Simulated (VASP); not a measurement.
LuN under changes of volume

One of the cells (13.803 Å³/atom); the others are scaled copies at fixed shape and fractional positions:

```
Lu N
1.0
     0.00000    2.39878    2.39878
     2.39878    0.00000    2.39878
     2.39878    2.39878    0.00000
Lu N
1 1
Direct
  0.00000 0.00000 0.00000
  0.50000 0.50000 0.50000
```

```yaml
Program: VASP 6.6.1
Functional: PBEsol
Potentials_or_basis: VASP PAW PBE potentials, release 64 (Lu, N)
Cutoff: 520 eV
k_mesh: 10 × 10 × 10
Occupations: fermi-dirac, width 0.05 eV
Spin: no spin polarisation
```

```tsv
volume (Å³/atom)	energy over the lowest point (meV/atom)	pressure (GPa)
12.720	5.45	5.1
12.991	0.00	1.0
13.262	1.18	-2.7
13.803	20.88	-9.1
14.074	38.27	-11.8
14.344	?	?
```

Q: What does the run at 14.344 Å³/atom give?

A: Energy over the lowest point 60.01 meV/atom; pressure -14.2 GPa.

Worked out: A Birch-Murnaghan fit of order 3 (a polynomial in V^(-2/3)) to the other rows has its minimum at 13.07 Å³/atom with B0 = V·E''(V) = 183 GPa and B' = 4.1. It gives 59.95 meV/atom at 14.344 Å³/atom, against the run's 60.01, and -dE/dV = -14.1 GPa, against -14.2.

Energies are extrapolated to zero smearing.

Caveats: the PAW data sets were made with another functional, which shifts forces and pressure a little.

Run times: 6 timed runs behind this (PBEsol equation of state; inputs of 2 atoms) took 31 to 35 s of wall time each (median 33 s), on one MPI rank of Intel Xeon Platinum 8488C (Sapphire Rapids). Launch command: `mpirun -np 1 vasp_std > vasp.out`. The hosts were shared with other jobs, which can slow a run.
